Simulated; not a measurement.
NaCrO2:

```
Cr Na O
1.0
     1.49540    0.86337    5.25411
    -1.49540    0.86337    5.25411
     0.00000   -1.72674    5.25411
Cr Na O
1 1 2
Direct
  0.00000 0.00000 0.00000
  0.50000 0.50000 0.50000
  0.73280 0.73280 0.73280
  0.26720 0.26720 0.26720
```

The cell is a database's computed one.

Program: an electronic-structure code. Alike in all runs: potentials or basis built-in PAW; spin collinear, ferromagnetic start; cell as given; cutoff (eV) 420.

Question: Order these runs on this cell by their pressure, lowest first.
A. level HSEsol; k mesh 5 × 5 × 5; smearing fermi-dirac 0.05 eV; points for each segment of the path 4; mesh quality coarse
B. level PBE; k mesh 10 × 10 × 10; smearing gaussian 0.019 eV; mesh quality not flagged
C. level HSE03; k mesh 5 × 5 × 5; smearing fermi-dirac 0.05 eV; points for each segment of the path 4; mesh quality coarse

Answer: A (-5.4 GPa), C (-0.8 GPa), B (4.3 GPa).

Caveats: some runs use coarse meshes; a cell with one magnetic atom can't hold antiferromagnetic order, which such compounds often take; the magnetic or orbital state may not be the lowest (some runs); the PAW data sets come from PBE, with cores solved anew for the run's functional, which leaves a small shift of forces and pressure (some runs); the thresholds are loose for stress (some runs).

Wall-clock times with 4 atoms in the input: PBE single point, 7.2 s on 2 threads of Arm Neoverse V1; HSE03 band structure, 4 min on 2 threads of Intel Xeon 6975P-C (Granite Rapids); HSEsol band structure, 4.4 min on 2 threads of Intel Xeon 6975P-C (Granite Rapids). This isn't a like-for-like benchmark. The hosts were shared, and the program was a development build.
